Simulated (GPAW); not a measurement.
Runs of GPAW 26.7.0 on MgAl2Ge2. Symmetry: P-3m1, No. 164, trigonal system. The conventional cell has a = 4.094 Å, b = 4.094 Å, c = 6.754 Å, α = 90.00°, β = 90.00°, γ = 120.00°. Ge (site symmetry 3m) has 4 Al at 2.51 to 2.63 Å and 3 Mg at 2.88 Å as nearest neighbours. Al (site symmetry 3m) has 4 Ge at 2.51 to 2.63 Å as nearest neighbours. Mg (site symmetry -3m) is surrounded by 6 Ge at 2.88 Å. The cell comes from a database or a generator and needn't be the stable form of this composition.

```tsv
level	gap on the mesh (eV)	pressure (GPa)	relaxed volume (Å³/atom)	largest force (eV/Å)
PBEsol+D3	none	-0.1	19.43	0.01
PBEsol	none	-0.1	19.78	0.01
PBEsol+D4	none	0.1	(a)	0.01
PBEsol+D3(BJ)	none	0.0	(b)	0.02
PBEsol+D3(BJ)+ATM	none	0.1	18.94	0.02
```

Alike in all rows: task relaxation of cell and atoms; potentials or basis PAW data sets generated in the run's folder for this functional, pw; no spin polarisation; cell relaxed; k mesh 5 × 5 × 3; cutoff (eV) 800; smearing fermi-dirac 0.05 eV.

Estimate the missing entries.

(a) 19.23; (b) 18.87.

Caveats: the real-space grid changes only in steps as the cell moves; pairwise dispersion overbinds metals, which lowers pressure and volume (some runs).

A k mesh can miss the band edges, and the runs leave out spin-orbit coupling on Ge.

A gap of «none» marks a metal or a gap under the smearing width.

Time and hardware: 5 timed runs behind this (inputs of 5 atoms) took 1.7 to 5.3 min of wall time each (median 3.9 min), on one thread of Arm Neoverse V2. For example: PBEsol+D3 cell relaxation, 1.7 min; PBEsol cell relaxation, 2.2 min; PBEsol+D3(BJ) cell relaxation, 4.4 min; PBEsol+D4 cell relaxation, 5.3 min. The times give a sense of scale, and aren't a controlled comparison. The hosts were shared with other jobs.
